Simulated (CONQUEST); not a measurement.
# MgS (Niningerite) under changes of volume

One of the cells (17.609 Å³/atom); the others are scaled copies at fixed shape and fractional positions:

```
CELL_PARAMETERS angstrom
3.67929 0.00000 0.00000
0.00000 3.67929 0.00000
0.00000 0.00000 5.20330
ATOMIC_POSITIONS crystal
S 0.00000 0.00000 0.50000
S 0.50000 0.50000 0.00000
Mg 0.00000 0.00000 0.00000
Mg 0.50000 0.50000 0.50000
```

| Item | Value |
| --- | --- |
| Program | CONQUEST 1.3 |
| Functional | PBEsol |
| Potentials or basis | PseudoDojo NC PBEsol, DZP, grid of 36 × 36 × 60 points |
| k mesh | 7 × 7 × 5 |
| Occupations | fermi-dirac, width 0.05 eV |
| Spin | no spin polarisation |

```csv
volume (Å³/atom),energy over the lowest point (meV/atom),pressure (GPa),gap on the mesh (eV)
16.553,30.33,7.3,2.63
16.905,17.25,5.1,2.59
17.257,?,?,?
17.609,2.20,1.7,2.52
17.962,0.00,0.3,2.48
18.314,1.13,-1.4,2.45
18.666,5.94,-2.8,2.41
```

Problem. What does the run at 17.257 Å³/atom give?

Solution. Energy over the lowest point 7.80 meV/atom; pressure 3.3 GPa; gap on the mesh 2.56 eV.

Worked out: A Birch-Murnaghan fit of order 3 (a polynomial in V^(-2/3)) to the other rows has its minimum at 18.01 Å³/atom with B0 = V·E''(V) = 81 GPa (rough, since the energies scatter). It gives 7.93 meV/atom at 17.257 Å³/atom, against the run's 7.80, and -dE/dV = 3.4 GPa, against 3.3. A straight line through the other rows of the gap, of slope -1.81 eV per unit of ln V, gives 2.55 eV, against the run's 2.56.

Energies are extrapolated to zero smearing.

Caveats: an odd mesh through Γ misses points on the zone boundary, where band edges often lie; the basis of atomic orbitals isn't converged, which shifts pressures, moduli and gaps; the run breaks the cell's symmetry a little (some runs).

Cost: 7 timed runs behind this (PBEsol equation of state) took 23 to 28 s of wall time each (median 26 s), on one thread of AMD EPYC 9R45 (Zen 5). Launch command: `OMP_NUM_THREADS=1 Conquest`. The hosts were shared with other jobs.
